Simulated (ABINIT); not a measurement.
# NbC (Niobocarbide) (Fm-3m) in ABINIT: single point with PBE

Aim: the single point of NbC (Niobocarbide) with PBE.

Everything below comes from runs of ABINIT 10.8.3 (patched build). Logs are shortened: lines on timing, memory, paths and dates and some standing lists are left out, and cuts for length are marked. The log counts tension as positive stress, the text compression.

## Step 1: Starting point

The structure is cubic, space group Fm-3m (No. 225). The conventional cell has a = 4.469 Å, b = 4.469 Å, c = 4.469 Å, α = 90.00°, β = 90.00°, γ = 90.00°. Nb (site symmetry m-3m) has 6 C at 2.23 Å as nearest neighbours. C (site symmetry m-3m) has 6 Nb at 2.23 Å as nearest neighbours.

## Step 2: Single point, PBE

Contents of run.abi:

```
# Pseudopotentials
pp_dirpath "./"
pseudos "Nb.upf, C.upf"

# Structure
acell 3*1.0
rprim
     0.0000000000     4.2226875118     4.2226875118
     4.2226875118     0.0000000000     4.2226875118
     4.2226875118     4.2226875118     0.0000000000
ntypat 2
znucl 41 6
natom 2
typat 1 2
xred
     0.0000000000     0.0000000000     0.0000000000
     0.5000000000     0.5000000000     0.5000000000

# Plane-wave basis
ecut 952.398519 eV

# k points
kptopt 1
ngkpt 8 8 8
nshiftk 1
shiftk 0.0 0.0 0.0

# Exchange and correlation
ixc 11

# Bands and occupations
nband 13
occopt 3
tsmear 0.00183747

# SCF cycle
nstep 100
tolvrs 1.0e-10

# Output
iomode 3
prtwf 0
prtden 0
prteig 0
prtebands 0
enunit 2
```

Potentials or basis: PseudoDojo NC SR PBE v0.4.1 standard.

The run is started by

```
> mpirun --bind-to none -np 4 abinit run.abi > log 2>&1
```

run.abo:

```text
.Version 10.8.3 of ABINIT
 Symmetries : space group Fm -3 m (#225); Bravais cF (face-center cubic)
================================================================================
 Values of the parameters that define the memory need of the present run
     intxc =       0    ionmov =       0      iscf =       7    lmnmax =       6
     lnmax =       6     mgfft =      32  mpssoang =       3    mqgrid =    3001
     natom =       2  nloc_mem =       1    nspden =       1   nspinor =       1
    nsppol =       1      nsym =      48    n1xccc =    2501    ntypat =       2
    occopt =       3   xclevel =       2
       mpw =        1502          nfft =       32768          nkpt =          29
================================================================================
================================================================================

--------------------------------------------------------------------------------
------------- Echo of variables that govern the present computation ------------
--------------------------------------------------------------------------------
 -outvars: echo values of preprocessed input variables --------
            acell      1.0000000000E+00  1.0000000000E+00  1.0000000000E+00 Bohr
              amu      9.29063800E+01  1.20110000E+01
             ecut      3.50000000E+01 Hartree
           enunit           2
              ixc          11
         kptrlatt        8    0    0      0    8    0      0    0    8
          kptrlen      4.77742556E+01
            natom           2
            nband          13
            ngfft          32      32      32
             nkpt          29
            nstep         100
             nsym          48
           ntypat           2
           occopt           3
           prtden           0
        prtebands           0
           prteig           0
            prtwf           0
            rprim      0.0000000000E+00  4.2226875118E+00  4.2226875118E+00
                       4.2226875118E+00  0.0000000000E+00  4.2226875118E+00
                       4.2226875118E+00  4.2226875118E+00  0.0000000000E+00
          spgroup         225
           tolvrs      1.00000000E-10
           tsmear      1.83747000E-03 Hartree
            typat      1  2
           xangst      0.0000000000E+00  0.0000000000E+00  0.0000000000E+00
                       2.2345499985E+00  2.2345499985E+00  2.2345499985E+00
            xcart      0.0000000000E+00  0.0000000000E+00  0.0000000000E+00
                       4.2226875118E+00  4.2226875118E+00  4.2226875118E+00
             xred      0.0000000000E+00  0.0000000000E+00  0.0000000000E+00
                       5.0000000000E-01  5.0000000000E-01  5.0000000000E-01
            znucl       41.00000    6.00000

================================================================================

 chkinp: Checking input parameters for consistency.

================================================================================
== DATASET  1 ==================================================================

--- !DatasetInfo
iteration_state: {dtset: 1, }
dimensions: {natom: 2, nkpt: 29, mband: 13, nsppol: 1, nspinor: 1, nspden: 1, mpw: 1502, }
cutoff_energies: {ecut:  35.0, pawecutdg:  -1.0, }
electrons: {nelect:   1.70000000E+01, charge:   0.00000000E+00, occopt:   3.00000000E+00, tsmear:   1.83747000E-03, }
meta: {optdriver: 0, ionmov: 0, optcell: 0, iscf: 7, paral_kgb: 0, }
...

 Exchange-correlation functional for the present dataset will be:
  GGA: Perdew-Burke-Ernzerhof functional - ixc=11
  J.P.Perdew, K.Burke, M.Ernzerhof, PRL 77, 3865 (1996)

 Real(R)+Recip(G) space primitive vectors, cartesian coordinates (Bohr,Bohr^-1):
 R(1)=  0.0000000  4.2226875  4.2226875  G(1)= -0.1184080  0.1184080  0.1184080
 R(2)=  4.2226875  0.0000000  4.2226875  G(2)=  0.1184080 -0.1184080  0.1184080
 R(3)=  4.2226875  4.2226875  0.0000000  G(3)=  0.1184080  0.1184080 -0.1184080
 Unit cell volume ucvol=  1.5059024E+02 bohr^3
 Angles (23,13,12)=  6.00000000E+01  6.00000000E+01  6.00000000E+01 degrees

 getcut: wavevector=  0.0000  0.0000  0.0000  ngfft=  32  32  32
         ecut(hartree)=     35.000   => boxcut(ratio)=   2.01209

--- Pseudopotential description ------------------------------------------------
- pspini: atom type   1  psp file is ./Nb.upf
12 -101130 2 -1 1680                          pspcod,pspxc,lmax,lloc,mmax
     nproj     2     2     2

- pspini: atom type   2  psp file is ./C.upf
12 -101130 1 -1 1248                          pspcod,pspxc,lmax,lloc,mmax
     nproj     2     2     0

   3.40315009E+02                                ecore*ucvol(ha*bohr**3)
--------------------------------------------------------------------------------

================================================================================

--- !BeginCycle
iteration_state: {dtset: 1, }
solver: {iscf: 7, nstep: 100, nline: 4, wfoptalg: 0, }
tolerances: {tolvrs: 1.00E-10, }
...

     iter   Etot(hartree)      deltaE(h)  residm     vres2
 ETOT  1  -68.006601419547    -6.801E+01 1.674E-01 1.283E+03
 ETOT  2  -67.693463136346     3.131E-01 4.240E-02 2.493E+03
 ETOT  3  -68.347483445798    -6.540E-01 9.894E-03 5.871E+00
 ETOT  4  -68.348397116442    -9.137E-04 2.192E-03 2.617E+00
 ETOT  5  -68.347660684747     7.364E-04 4.722E-03 4.361E+00
 ETOT  6  -68.348786307285    -1.126E-03 7.959E-04 4.883E-01
 ETOT  7  -68.348926342198    -1.400E-04 3.203E-04 4.207E-03
 ETOT  8  -68.348927543413    -1.201E-06 1.130E-04 4.126E-06
 ETOT  9  -68.348927544211    -7.984E-10 9.312E-05 6.047E-07
 ETOT 10  -68.348927544364    -1.528E-10 3.622E-05 1.545E-08
 ETOT 11  -68.348927544366    -1.918E-12 4.121E-05 4.622E-12

 At SCF step   11       vres2   =  4.62E-12 < tolvrs=  1.00E-10 =>converged.

 Cartesian components of stress tensor (hartree/bohr^3)
  sigma(1 1)= -6.67508508E-05  sigma(3 2)=  0.00000000E+00
  sigma(2 2)= -6.67508508E-05  sigma(3 1)=  0.00000000E+00
  sigma(3 3)= -6.67508508E-05  sigma(2 1)=  0.00000000E+00

--- !ResultsGS
iteration_state: {dtset: 1, }
comment   : Summary of ground state results
lattice_vectors:
- [  0.0000000,   4.2226875,   4.2226875, ]
- [  4.2226875,   0.0000000,   4.2226875, ]
- [  4.2226875,   4.2226875,   0.0000000, ]
lattice_lengths: [   5.97178,    5.97178,    5.97178, ]
lattice_angles: [ 60.000,  60.000,  60.000, ] # degrees, (23, 13, 12)
lattice_volume:   1.5059024E+02
convergence: {deltae: -1.918E-12, res2:  4.622E-12, residm:  4.121E-05, diffor: null, }
etotal    :  -6.83489275E+01
entropy   :   0.00000000E+00
fermie    :   5.69568215E-01
cartesian_stress_tensor: # hartree/bohr^3
- [ -6.67508508E-05,   0.00000000E+00,   0.00000000E+00, ]
- [  0.00000000E+00,  -6.67508508E-05,   0.00000000E+00, ]
- [  0.00000000E+00,   0.00000000E+00,  -6.67508508E-05, ]
pressure_GPa:   1.9639E+00
xred      :
- [  0.0000E+00,   0.0000E+00,   0.0000E+00, Nb]
- [  5.0000E-01,   5.0000E-01,   5.0000E-01,  C]
cartesian_forces: # hartree/bohr
- [ -0.00000000E+00,  -0.00000000E+00,  -0.00000000E+00, ]
- [ -0.00000000E+00,  -0.00000000E+00,  -0.00000000E+00, ]
force_length_stats: {min:   0.00000000E+00, max:   0.00000000E+00, mean:   0.00000000E+00, }
...

 Integrated electronic density in atomic spheres:
 ------------------------------------------------
 Atom  Sphere_radius  Integrated_density
    1        2.00000          9.35007655
    2        2.00000          3.95876781
================================================================================

 ----iterations are completed or convergence reached----

 Mean square residual over all n,k,spin=   12.113E-08; max=  41.208E-06
 reduced coordinates (array xred) for    2 atoms
       0.000000000000      0.000000000000      0.000000000000
       0.500000000000      0.500000000000      0.500000000000
 rms dE/dt=  0.0000E+00; max dE/dt=  0.0000E+00; dE/dt below (all hartree)
    1       0.000000000000      0.000000000000      0.000000000000
    2       0.000000000000      0.000000000000      0.000000000000

 cartesian coordinates (angstrom) at end:
    1      0.00000000000000     0.00000000000000     0.00000000000000
    2      2.23454999849331     2.23454999849331     2.23454999849331

 cartesian forces (hartree/bohr) at end:
    1     -0.00000000000000    -0.00000000000000    -0.00000000000000
    2     -0.00000000000000    -0.00000000000000    -0.00000000000000
 frms,max,avg= 0.0000000E+00 0.0000000E+00   0.000E+00  0.000E+00  0.000E+00 h/b

 cartesian forces (eV/Angstrom) at end:
    1     -0.00000000000000    -0.00000000000000    -0.00000000000000
    2     -0.00000000000000    -0.00000000000000    -0.00000000000000
 frms,max,avg= 0.0000000E+00 0.0000000E+00   0.000E+00  0.000E+00  0.000E+00 e/A
 length scales=  1.000000000000  1.000000000000  1.000000000000 bohr
              =  0.529177210544  0.529177210544  0.529177210544 angstroms
 Fermi (or HOMO) energy (hartree) =   0.56957   Average Vxc (hartree)=  -0.49341
 Eigenvalues (hartree) for nkpt=  29  k points:
 kpt#   1, nband= 13, wtk=  0.00195, kpt=  0.0000  0.0000  0.0000 (reduced coord)
  -1.48413   -0.59194   -0.59194   -0.59194    0.07063    0.51648    0.51648    0.51648
   0.55668    0.55668    0.55668    0.57780    0.57780
      occupation numbers for kpt#   1
   2.00000    2.00000    2.00000    2.00000    2.00000    2.00000    2.00000    2.00000
   1.99820    1.99820    1.99820    0.02236    0.02236
 prteigrs : prtvol=0 or 1, do not print more k-points.

 Fermi (or HOMO) energy (eV) =  15.49874   Average Vxc (eV)= -13.42627
 Eigenvalues (   eV  ) for nkpt=  29  k points:
 kpt#   1, nband= 13, wtk=  0.00195, kpt=  0.0000  0.0000  0.0000 (reduced coord)
 -40.38512  -16.10751  -16.10751  -16.10751    1.92201   14.05407   14.05407   14.05407
  15.14803   15.14803   15.14803   15.72287   15.72287
 prteigrs : prtvol=0 or 1, do not print more k-points.

--- !EnergyTerms
iteration_state     : {dtset: 1, }
comment             : Components of total free energy in Hartree
kinetic             :  2.21325333676406E+01
hartree             :  7.35078720015626E+00
xc                  : -1.52212093341318E+01
Ewald energy        : -5.69265249351423E+01
psp_core            :  2.25987426262363E+00
local_psp           : -3.55500235515471E+01
non_local_psp       :  7.60587737574853E+00
internal            : -6.83486856146523E+01
'-kT*entropy'       : -2.41929713972189E-04
total_energy        : -6.83489275443662E+01
total_energy_eV     : -1.85986906690832E+03
band_energy         : -3.35908912823985E+00
...

 Cartesian components of stress tensor (hartree/bohr^3)
  sigma(1 1)= -6.67508508E-05  sigma(3 2)=  0.00000000E+00
  sigma(2 2)= -6.67508508E-05  sigma(3 1)=  0.00000000E+00
  sigma(3 3)= -6.67508508E-05  sigma(2 1)=  0.00000000E+00

-Cartesian components of stress tensor (GPa)         [Pressure=  1.9639E+00 GPa]
- sigma(1 1)= -1.96387783E+00  sigma(3 2)=  0.00000000E+00
- sigma(2 2)= -1.96387783E+00  sigma(3 1)=  0.00000000E+00
- sigma(3 3)= -1.96387783E+00  sigma(2 1)=  0.00000000E+00

== END DATASET(S) ==============================================================
================================================================================

 -outvars: echo values of variables after computation  --------
            acell      1.0000000000E+00  1.0000000000E+00  1.0000000000E+00 Bohr
           etotal     -6.8348927544E+01
            fcart     -0.0000000000E+00 -0.0000000000E+00 -0.0000000000E+00
                      -0.0000000000E+00 -0.0000000000E+00 -0.0000000000E+00
            rprim      0.0000000000E+00  4.2226875118E+00  4.2226875118E+00
                       4.2226875118E+00  0.0000000000E+00  4.2226875118E+00
                       4.2226875118E+00  4.2226875118E+00  0.0000000000E+00
           strten     -6.6750850764E-05 -6.6750850764E-05 -6.6750850764E-05
                       0.0000000000E+00  0.0000000000E+00  0.0000000000E+00
           xangst      0.0000000000E+00  0.0000000000E+00  0.0000000000E+00
                       2.2345499985E+00  2.2345499985E+00  2.2345499985E+00
             xred      0.0000000000E+00  0.0000000000E+00  0.0000000000E+00
                       5.0000000000E-01  5.0000000000E-01  5.0000000000E-01
 Calculation completed.
```

Run time: 5.5 s. Hardware: 4 MPI ranks of Arm Neoverse V2, shared host; peak memory 0.24 GiB.

What came out:

```
Free energy                                           : -1859.8691 eV
Band gap on the k mesh                                : none (metal or under the smearing width)
Valence electrons inside the program's atomic spheres : Nb 9.35; C 3.96
```

Caveat: the cutoff is too short for stress, so the log's stress isn't used.
